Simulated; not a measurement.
³³S fingerprints of the forms of Li₃SbS₄

Computed with an electronic-structure code: DFT, r2SCAN, plane waves and PAW, scalar-relativistic, 500 eV cutoff. Q(³³S) = -69.40 mb, I = 3/2. The cells come from the Materials Project (computed, not necessarily observed phases), with the atoms as given. Forces reach 0.4 eV/Å in them. Spin–orbit coupling is left out.

(1) Rank the structures by their largest ³³S |C_Q|, smallest first.
A.
Li3SbS4
```cif
data_Li3SbS4
_symmetry_space_group_name_H-M 'Pmn2_1'
_symmetry_Int_Tables_number 31
_cell_length_a 7.9603
_cell_length_b 6.8495
_cell_length_c 6.4136
_cell_angle_alpha 90.000
_cell_angle_beta 90.000
_cell_angle_gamma 90.000
loop_
_atom_site_label
_atom_site_type_symbol
_atom_site_symmetry_multiplicity
_atom_site_Wyckoff_symbol
_atom_site_fract_x
_atom_site_fract_y
_atom_site_fract_z
Li1 Li 2 a 0.0000 0.1562 0.5035
Li2 Li 4 b 0.2451 0.3251 0.9965
Sb Sb 2 a 0.0000 0.8264 0.9953
S9 S 2 a 0.0000 0.1484 0.1192
S10 S 2 a 0.0000 0.8202 0.6290
S11 S 4 b 0.2414 0.6650 0.1156
```
B.
Li3SbS4
Space group Cc (No. 9); a = 12.4254, b = 8.0073, c = 6.9195 Å, β = 90.20°.

| site | Wyckoff | site symmetry | x | y | z |
| --- | --- | --- | --- | --- | --- |
| Li1 | 4a | 1 | 0.2150 | 0.8744 | 0.3721 |
| Li3 | 4a | 1 | 0.4526 | 0.1169 | 0.3176 |
| Li4 | 4a | 1 | 0.7838 | 0.9006 | 0.1122 |
| Sb | 4a | 1 | 0.5186 | 0.6551 | 0.2878 |
| S9 | 4a | 1 | 0.8115 | 0.1744 | 0.9507 |
| S10 | 4a | 1 | 0.1878 | 0.1579 | 0.5166 |
| S11 | 4a | 1 | 0.6007 | 0.1757 | 0.5429 |
| S12 | 4a | 1 | 0.4004 | 0.1602 | 0.9676 |

Answers

(1) A (34.3 MHz), B (48.9 MHz).

Run times: of two timed runs behind this (inputs of 16 atoms), the shorter needed 2.5 min of wall time and the longer 2.8 min, on one thread of Arm Neoverse V1 or Arm Neoverse V2. Launch command: `dft run input.yaml --threads 1 --pin off --max-ram 2560MiB --backend cpu --events-out ev --progress --plain --runs-dir out`. The hosts were shared, so the times are rough. The program was a development build.
